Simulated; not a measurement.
**SnPt₃**

**The experiment.** The Crystallography Open Database holds a cell as deposited of cubic SnPt3 (space group Pm-3m), temperature not stated (1981): a = 4.000 Å, 16.00 Å³/atom.

Computed with an electronic-structure code (plane waves, PAW, 420 eV cutoff): PBE, scalar-relativistic, no spin polarisation, 8×8×8 k-mesh, Gaussian smearing of 0.05 eV. The datasets are the program's generated set soft_2.

Space group Pm-3m (No. 221). a = 4.061 Å, b = 4.061 Å, c = 4.061 Å, α = 90.00°, β = 90.00°, γ = 90.00°
```json
{"atom": "Sn", "site": "1a", "symmetry": "m-3m", "x": "0.0000", "y": "0.0000", "z": "0.0000"}
{"atom": "Pt", "site": "3c", "symmetry": "4/mm.m", "x": "0.0000", "y": "0.5000", "z": "0.5000"}
```

The chain of runs began from a cell as deposited in COD, expanded in volume.

The cell above was scaled in volume, its shape and atoms being fixed by the lattice's symmetry. Energies are counted from the cell above.

Cell and atoms are those of this level's equilibrium.

| V (Å³/atom) | ΔE (meV/atom) | P (GPa) |
| --- | --- | --- |
| 15.82 | 35.0 | 13.0 |
| 16.07 | 17.9 | 9.0 |
| 16.41 | ? | ? |
| 16.74 | 0.0 | 0.0 |
| 17.08 | 4.1 | -3.8 |
| 17.41 | 15.4 | -7.0 |
| 17.91 | 44.1 | -11.1 |
| 18.42 | 84.5 | -14.5 |

(1) Fill in the withheld row.

(2) What do the points give for the equilibrium volume, the bulk modulus and its pressure derivative (third-order Birch–Murnaghan)?

Answers:

(1) ΔE (meV/atom): 4.2, P (GPa): 4.2.

(2) V0 = 16.74 Å³/atom, B0 = 198 GPa, B0′ = 5.6.

B0·V0 = 198.0 GPa × 16.74 Å³ = 20.69 eV/atom sets the scale: near the minimum ΔE ≈ ½ B0 V0 x², with x = V/V0 − 1, and a pressure of 2.0 GPa squeezes the volume by about 1 %. At the ends of the curve: x = −5.5 % predicts 31.0 meV/atom and the run gives 35.0; x = +10.0 % predicts 104.1 meV/atom and the run gives 84.5. The lopsidedness is anharmonic: atoms resist being pushed together more than being pulled apart.

**Against experiment.** PBE gives 4.061 Å and 16.74 Å³/atom, +4.6 % in volume (+1.5 % in length) from the database's cell. PBE usually overestimates volumes by a few per cent. Spin–orbit coupling, left out, also moves the volume of such heavy elements' compounds.

No spin–orbit coupling, a notable omission for heavy elements. The run is a metal.

Run times: 8 of the runs behind this (PBE single point; inputs of 4 atoms) took 0.69 to 7.1 s of wall time each (median 0.72 s), on 4 threads of AMD EPYC 9R45 (Zen 5). Launch command: `dft run input.yaml --threads 4 --pin off --max-ram 7168MiB --backend cpu --events-out ev --progress --plain --runs-dir out`. The hosts were shared with other jobs. The program was a development build.
